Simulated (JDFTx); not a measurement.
Wanted: the native input for a JDFTx 1.7.0 (patched build) run.

| Property | Result |
| --- | --- |
| Task | single point |
| Functional | LDA |
| Potentials or basis | PseudoDojo-SR-LDA-0.4.1-standard |
| Cutoff | 1143 eV |
| Density cutoff | 9143 eV |
| k mesh | 8 × 8 × 8 |
| Occupations | fermi-dirac, width 0.05 eV |
| Spin | no spin polarisation |
| Bands | 14 |
| Density cutoff over wavefunction cutoff | 8 |
| Max SCF steps | 100 |
| SCF threshold on the energy | 1e-09 Ha |
| Solver of the electrons | scf |
| Further solve for the empty bands | yes |

The system is BaO.

```xyz
2
Lattice="0.0000 2.7500 2.7500 2.7500 0.0000 2.7500 2.7500 2.7500 0.0000" Properties=species:S:1:pos:R:3 pbc="T T T"
Ba    0.0000    0.0000    0.0000
O     2.7500    2.7500    2.7500
```

These files were run (other wordings do the same):

BaO.in

```
lattice \
    0.0000000000     5.1967468427     5.1967468427 \
    5.1967468427     0.0000000000     5.1967468427 \
    5.1967468427     5.1967468427     0.0000000000
coords-type Lattice
ion Ba     0.0000000000     0.0000000000     0.0000000000 1
ion O      0.5000000000     0.5000000000     0.5000000000 1

ion-species pseudo/Ba.upf
ion-species pseudo/O.upf
elec-cutoff 42 336
elec-ex-corr lda-PW
kpoint-folding 8 8 8
elec-smearing Fermi 0.0018374661
elec-n-bands 14
electronic-SCF nIterations 100 energyDiffThreshold 1e-09
electronic-minimize nIterations 30 energyDiffThreshold 1e-7
converge-empty-states yes
forces-output-coords Cartesian

dump-name run.$VAR
dump End Ecomponents EigStats BandEigs Kpoints Forces Stress ElecDensity Dtot KEdensity
```

Potentials or basis: PseudoDojo-SR-LDA-0.4.1-standard.

Command:

```bash
$ jdftx -c 1 -i BaO.in -o BaO.out
```

Results of the run:

```yaml
Pressure: -2.1 GPa
Band_gap_on_the_k_mesh: 1.80 eV, direct
```

Caveat: this release of the barium file is off; spin-orbit coupling is left out, which moves the levels of the heavy elements.

Run time: 53 s on 1 thread of Intel(R) Xeon(R) 6975P-C (Granite Rapids), with other jobs on the host, peak memory 0.13 GiB.
